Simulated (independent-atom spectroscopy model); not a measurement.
## SrLiSb: photoelectron survey

Material: SrLiSb, density 4.387 g/cm³ (from a cell in the Crystallography Open Database). Peak areas are calculated for a homogeneous solid (computed cross sections, dipole angular factors, TPP-2M paths, tabulated binding energies of the elements, no chemical shifts). The TPP-2M gap parameter is set to 0, which shortens the paths if the solid is an insulator. At this photon energy non-dipole terms are ignored and TPP-2M is extrapolated. Listed are full shells bound by more than 14 eV, with kinetic energy above 150 eV and area above 1 % of the strongest (a doublet is listed only if both partners pass the cuts on binding and kinetic energy, and then whole if its stronger partner passes 1 %); Auger lines and the 2s levels of N, O and F are left out, and shallow levels are bands in real solids.

Input settings:

```yaml
task: "xps"
elements: ["Sr", "Li", "Sb"]
counts: [1, 1, 1]
density: 4.387   # g/cm^3
photon_energy: 5414.7   # eV
source_analyser_angle: 90   # deg
valence_electrons: 8
tpp_gap_parameter: 0.0   # eV
```

Conditions: photon energy 5414.7 eV, 90° between source and analyser.

```
binding energy (eV)  assignment  relative intensity
               20.1    Sr 4p3/2                 1.5
               21.6    Sr 4p1/2                0.80
               32.1    Sb 4d5/2                 2.3
               33.3    Sb 4d3/2                 1.7
               38.9       Sr 4s                 1.8
               95.6       Sb 4p                12.8
              134.2    Sr 3d5/2                 1.8
              136.0    Sr 3d3/2                 1.3
              153.2       Sb 4s                 6.0
              270.0    Sr 3p3/2                12.1
              280.3    Sr 3p1/2                 6.6
              358.7       Sr 3s                11.8
              528.2    Sb 3d5/2                15.5
              537.5    Sb 3d3/2                11.2
              766.4    Sb 3p3/2                40.7
              812.7    Sb 3p1/2                22.2
              940.0       Sb 3s                24.4
             1940.0    Sr 2p3/2                65.1
             2007.0    Sr 2p1/2                35.0
             2216.0       Sr 2s                46.3
             4132.0    Sb 2p3/2               100.0
             4380.0    Sb 2p1/2                46.6
             4698.0       Sb 2s                25.3
```

Question: How do the shares of the listed intensity compare with the atomic fractions?

Answer: Sb: 62.7 % of the intensity, 33.3 % of the atoms; Sr: 37.3 % of the intensity, 33.3 % of the atoms. Subshell cross sections and mean free paths differ from peak to peak. No peak is listed for Li (not excited, outside the range or under the cut).
